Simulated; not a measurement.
Cl:

```xyz
4
Lattice="3.1450 -2.2500 0.0000 3.1450 2.2500 0.0000 0.0000 0.0000 8.2100" Properties=species:S:1:pos:R:3 pbc="T T T"
Cl    3.1450    0.5850    3.2840
Cl    3.1450    1.6650    7.3890
Cl    3.1450   -0.5850    4.9260
Cl    3.1450   -1.6650    0.8210
```

```yaml
Program: an electronic-structure code
Task: relaxation of cell and atoms
Functional: PBE
Potentials_or_basis: built-in PAW
Cutoff: "420 eV (not typed: the program's choice for these potentials)"
k_mesh: 7 × 7 × 4
Occupations: fermi-dirac, width 0.05 eV
Spin: no spin polarisation
```

At the start: volume 29.05 Å³/atom.

Task: How do energy, volume and symmetry change on relaxing?

Result: It ends after 14 steps and the volume is 35.43 Å³/atom (+22.0 %); space group Cmce (No. 64, to 0.05 Å).

The path:
```
step  energy change (eV)  largest force (eV/Å)  volume (Å³)
   1              0.0000                0.0976       116.19
   2             -0.0421                0.0322       122.62
   3             -0.0628                0.0300       129.93
   4             -0.0729                0.1437       132.13
   5             -0.0764                0.0132       134.98
   6             -0.0783                0.0127       134.75
   7             -0.0784                0.0074       134.36
   8             -0.0784                0.0006       133.82
   9             -0.0840                0.0011       133.82
  10             -0.0867                0.0047       136.85
  11             -0.0877                0.0314       140.84
  12             -0.0879                0.0069       141.98
  13             -0.0880                0.0027       141.72
  14             -0.0884                0.0026       141.72
```

Final structure:
```
Cl
1.0
     3.95599   -2.14750    0.00000
     3.95599    2.14750    0.00000
     0.00000    0.00000    8.34087
Cl
4
Direct
  0.38660 0.61340 0.39353
  0.11340 0.88660 0.89353
  0.61340 0.38660 0.60647
  0.88660 0.11340 0.10647
```

Caveat: the volume moved by over 15 %; the plane-wave basis is chosen anew once the cell has moved, so the energies of steps on either side of that aren't comparable; the volume moved by +22 % from the deposited cell, more than functionals usually miss.

Cost: the PBE cell relaxation behind this (4 atoms in its input) took 84 s (wall time) on 2 threads of Intel Xeon at 2.5 GHz (Skylake/Cascade Lake), with a peak memory of 0.46 GiB. Launch command: `dft run input.yaml --threads 2 --pin off --max-ram 5632MiB --backend cpu --events-out ev --progress --plain --runs-dir out`. The host was shared, and the program was a development build.
